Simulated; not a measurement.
SmMn2Ge2, 5 atoms in the cell. It takes space group I4/mmm (No. 139, tetragonal). The conventional cell has a = 4.134 Å, b = 4.134 Å, c = 11.081 Å, α = 90.00°, β = 90.00°, γ = 90.00°. Sm (site symmetry 4/mmm) is surrounded by 8 Ge at 3.18 Å and 8 Mn at 3.46 Å. Around Ge (site symmetry 4mm) lie 1 Ge at 2.52 Å and 4 Mn at 2.56 Å. Around Mn (site symmetry -4m2) lie 4 Ge at 2.56 Å and 4 Mn at 2.92 Å. The cell is a database's computed one.

* Program: an electronic-structure code
* Task: single point
* Functional: PBEsol
* Potentials or basis: built-in PAW
* Cutoff: 420 eV (not typed: the program's choice for these potentials)
* k mesh: 9 × 9 × 9
* Occupations: fermi-dirac, width 0.05 eV
* Spin: collinear spin, antiferromagnetic start
* Starting moments: [5.0, 0.0, 0.0, -4.0, 4.0] μB

Potentials or basis: built-in PAW.

The run is started by

```sh
$ dft run input.yaml --threads 2 --pin off --max-ram 5632MiB --backend cpu --events-out ev --progress --plain --runs-dir out
```

Hardware: 2 threads of Intel(R) Xeon(R) 6975P-C (Granite Rapids) (shared host).

Problem. Estimate the wall time of this run.

Solution. Run time: 46 s on 2 threads of Intel(R) Xeon(R) 6975P-C (Granite Rapids), with other jobs on the host, peak memory 0.83 GiB. Counts: scf iterations 19, plane waves 1823, k points 75, bands 53.
